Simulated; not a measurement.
Computed properties of ZrAl$_{3}$

```
Zr Al
1.0
     4.08196    0.00000    0.00000
     0.00000    4.08196    0.00000
     0.00000    0.00000    4.08196
Zr Al
1 3
Direct
  0.00000 0.00000 0.00000
  0.00000 0.50000 0.50000
  0.50000 0.00000 0.50000
  0.50000 0.50000 0.00000
```

Atoms are numbered in the order listed.

Structure from Materials Project entry mp-569775 (possibly hypothetical), not relaxed further.

Spin polarisation is left out, and whether a magnetic state lies lower isn't shown here.

All numbers are computed: DFT, PBEsol, all-electron LAPW, scalar-relativistic; DFT, PBEsol, PAW with the program's default frozen-core files, scalar-relativistic.

For LAPW: a Γ-centred 10×10×10 k mesh, Fermi–Dirac smearing of 0.08 eV, basis error target 1 meV/atom, no spin polarisation. PAW takes a cutoff of 420 eV at this cell (files made with PBE, cores remade for this functional). The runs share mesh, smearing and spin set-up. Values come from LAPW unless marked.

| Item | Value |
| --- | --- |
| Density of states at the Fermi level (0.2 eV bin) | 2.01 states/eV per cell |
| Volume per atom | 17.00 Å³ |

Q: Band gap: what does the calculation give?

A: none: with an odd electron count and no spin polarisation the bands can't all be full, a metal in this set-up (spin order or a larger cell could open a gap).

Q: Give the computed value. Pressure at this cell.

A: -0.82 GPa.

Q: Predict this quantity. Löwdin charges (with 0.12 e of the cell spilling out of the atomic basis, so their sizes and signs hang on that basis).

A: Zr1 0.14, Al2 -0.01 e.

Q: Give the computed value. Bader charges (from the PAW run).

A: Zr1 +0.59, Al2 -0.20 e.

Cost: of two timed runs behind this (inputs of 4 atoms), the shorter took 26 s of wall time and the longer 29 s, on one thread (processor not recorded). The program was a development build.
